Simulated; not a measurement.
# Sr2ZrO4: competing structures

Method: DFT PBE, scalar-relativistic, plane waves, PAW. Settings: cutoff 420 eV, Γ-centred meshes spaced at most about 0.3 Å⁻¹, and about 0.25 Å⁻¹ or finer for metals (2π included), Gaussian smearing. Spin is collinear in cells that carry moments; the others ran without spin or lost their moments.

Formation energies are uncorrected and refer to the elements' standard structures at the same level (O₂ as a molecule).

Temperature and zero-point effects are left out. The comparison covers the computed candidates alone. No dispersion correction is applied, so the spacing and binding between layers, chains or molecules are poorly described (I4/mmm at 36.3 Å³/atom, P4/mmm), and this can change margins and order among such cells. Kohn–Sham gaps at this level usually fall short of measured ones. The magnetic state reached may not be the lowest.

Invented guesses and database cells were relaxed alike, and ends that match in structure, energy and magnetic state were merged. ΔE counts from the first row. Coordination counts O atoms around Sr and Zr (those within 1.25 times the shortest such distance or 1.15 times the sum of covalent radii, 1.27 where that leaves under three; a plus sign parts nearer from farther groups; the shortest distance is added where it exceeds 1.18 times the sum of covalent radii; a slash parts the counts of unlike sites). The ends were matched against large subsets of the Crystallography Open Database and the Materials Project, so a missing match doesn't prove that a structure is unreported.

| # | reached from | type and space group | atoms | Å³/atom | coordination | ΔE (meV/atom) | gap on mesh (eV) | moments | in databases |
| --- | --- | --- | --- | --- | --- | --- | --- | --- | --- |
| 1 | a Materials Project cell | I4/mmm (No. 139) | 7 | 15.8 | Sr 1+8, Zr 6 | 0 | 3.21 | none | Materials Project |
| 2 | random cell | I4/mmm (No. 139) | 7 | 36.3 | Sr 4, Zr 4 | 659 | 1.22 | none | no match |
| 3 | random cell | P4/mmm (No. 123) | 7 | 36.5 | Sr 4, Zr 4 | 1126 | 0.00 | none | no match |
| 4 | random cell | P6/mmm (No. 191) | 7 | 18.1 | Sr 2, Zr 12 from 3.0 Å | 2906 | 0.00 | parallel, 0.7 μB | no match |
| 5 | random cell | F-43m (No. 216) | 7 | 20.6 | Sr 4/12 from 3.4 Å, Zr 12 from 3.5 Å | 3280 | 0.00 | opposed, unequal moments (Sr +0.2, Zr +2.0, O -0.7 μB) | no match |

The lowest: Space group I4/mmm (No. 139), tetragonal, a = 4.150 Å, c = 12.806 Å. Sr has 1 O at 2.40 Å, 8 O at 2.81–2.94 Å and 4 Zr at 3.49 Å; around Zr lie 6 O at 2.07–2.12 Å and 8 Sr at 3.49 Å; O on a site of symmetry 4mm has 1 Zr at 2.12 Å, 1 Sr at 2.40 Å and 4 Sr at 2.94 Å; O on a site of symmetry mmm has 2 Zr at 2.07 Å and 4 Sr at 2.81 Å. Its energy over the elements is −3.096 eV/atom. A negative formation energy is needed for stability but isn't enough: competing phases decide. Materials Project cells can be hypothetical, and an observed structure of this formula, if there is one, may be missing.

```
Sr Zr O
1.0
    -2.07498    2.07498    6.40320
     2.07498   -2.07498    6.40320
     2.07498    2.07498   -6.40320
Sr Zr O
2 1 4
Direct
  0.35260 0.35260 0.00000
  0.64740 0.64740 0.00000
  0.00000 0.00000 0.00000
  0.16540 0.16540 0.00000
  0.83460 0.83460 0.00000
  0.50000 0.00000 0.50000
  0.00000 0.50000 0.50000
```

The second: Space group I4/mmm (No. 139), tetragonal, a = 6.824 Å, c = 10.907 Å. Around Sr lie 4 O at 2.44 Å and 2 Zr at 3.41 Å; Zr has 4 O at 2.02 Å and 4 Sr at 3.41 Å; O is surrounded by 1 Zr at 2.02 Å and 2 Sr at 2.44 Å. Counting O atoms around Sr and Zr, the first has Sr 1+8, Zr 6 and the second has Sr 4, Zr 4. Shaken at random and relaxed again, row 1 came back. Cells without such a test can be saddle points. Some structure types and database cells were kept out of the candidates from the start, so a known form may be missing.
